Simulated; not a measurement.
The system is TaSe2.

```
Ta Se
1.0
     1.73590    1.00222    6.73927
    -1.73590    1.00222    6.73927
     0.00000   -2.00445    6.73927
Ta Se
1 2
Direct
  0.99994 0.99994 0.99994
  0.58417 0.58417 0.58417
  0.74889 0.74889 0.74889
```

Measurements of this composition are mostly on another form, of space group No. 194.

```yaml
Program: an electronic-structure code
Task: single point
Functional: PBE
Potentials_or_basis: built-in PAW
Cutoff: "420 eV (not typed: the program's choice for these potentials)"
k_mesh: 9 × 9 × 9
Occupations: fermi-dirac, width 0.05 eV
Spin: no spin polarisation
```

On this cell: pressure 0.8 GPa; largest force 0.127 eV/Å; band gap on the k mesh none (metal or under the smearing width).

The same run follows on a disturbed copy (atoms moved at random, drawn with an rms of 0.05 Å):

```
Ta Se
1.0
     1.73590    1.00222    6.73927
    -1.73590    1.00222    6.73927
     0.00000   -2.00445    6.73927
Ta Se
1 2
Direct
  0.00905 0.01219 0.98234
  0.57635 0.59049 0.58871
  0.75619 0.75336 0.73490
```

Q: What does the disturbed cell give?

A: The energy (extrapolated to zero smearing) moves by +10.0 meV/atom; pressure 2.1 GPa; largest force 0.691 eV/Å; band gap on the k mesh none (metal or under the smearing width).

Forces on the atoms (eV/Å):
```
Ta  -0.058 -0.547 -0.417
Se   0.115  0.388 -0.220
Se  -0.057  0.159  0.638
```

Stress tensor (GPa, compression positive):
```
 1.80  0.03 -0.63
 0.03  0.71 -0.86
-0.63 -0.86  3.66
```

Timing: of two timed runs behind this (PBE single point; inputs of 3 atoms), the shorter took 6.6 s of wall time and the longer 27 s, on 2 threads of Arm Neoverse V1. Launch command: `dft run input.yaml --threads 2 --pin off --max-ram 5120MiB --backend cpu --events-out ev --progress --plain --runs-dir out`. The hosts were shared, and the program was a development build.
